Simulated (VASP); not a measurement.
Crystal: TiOs.

```xyz
2
Lattice="3.0800 0.0000 0.0000 0.0000 3.0800 0.0000 0.0000 0.0000 3.0800" Properties=species:S:1:pos:R:3 pbc="T T T"
Os    0.0000    0.0000    0.0000
Ti    1.5400    1.5400    1.5400
```

```yaml
Program: VASP 6.6.1
Task: relaxation of cell and atoms
Functional: PBE
Potentials_or_basis: VASP PAW PBE potentials, release 64 (Os, Ti_sv)
Cutoff: 600 eV
k_mesh: 9 × 9 × 9
Occupations: fermi-dirac, width 0.05 eV
Spin: no spin polarisation
```

At the start: pressure 3.4 GPa; volume 14.61 Å³/atom.

Question: How do energy, volume and symmetry change on relaxing?

Answer: Over 4 steps the energy falls by 2.2 meV/atom and the volume is 14.80 Å³/atom (+1.3 %); space group Pm-3m (No. 221, to 0.05 Å).

The path:
```
step  energy change (eV)  largest force (eV/Å)  pressure (GPa)  volume (Å³)
   1              0.0000                0.0000            3.41        29.22
   2              0.0168                0.0000           -7.12        30.55
   3             -0.0044                0.0000           -0.27        29.63
   4             -0.0044                0.0000            0.14        29.60
```

Final structure:
```cif
data_structure
_symmetry_space_group_name_H-M 'P 1'
_symmetry_Int_Tables_number 1
_cell_length_a 3.0933
_cell_length_b 3.0933
_cell_length_c 3.0933
_cell_angle_alpha 90.000
_cell_angle_beta 90.000
_cell_angle_gamma 90.000
_cell_volume 29.60
loop_
_atom_site_label
_atom_site_type_symbol
_atom_site_fract_x
_atom_site_fract_y
_atom_site_fract_z
_atom_site_occupancy
Os1 Os 0.00000 0.00000 0.00000 1
Ti1 Ti 0.50000 0.50000 0.50000 1
```

The PBE cell relaxation behind this (2 atoms in its input) took 99 s (wall time) on one MPI rank of AMD EPYC 7R13 (Zen 3). The command was `mpirun -np 1 vasp_std > vasp.out`. The host was shared with other jobs, which can slow a run.
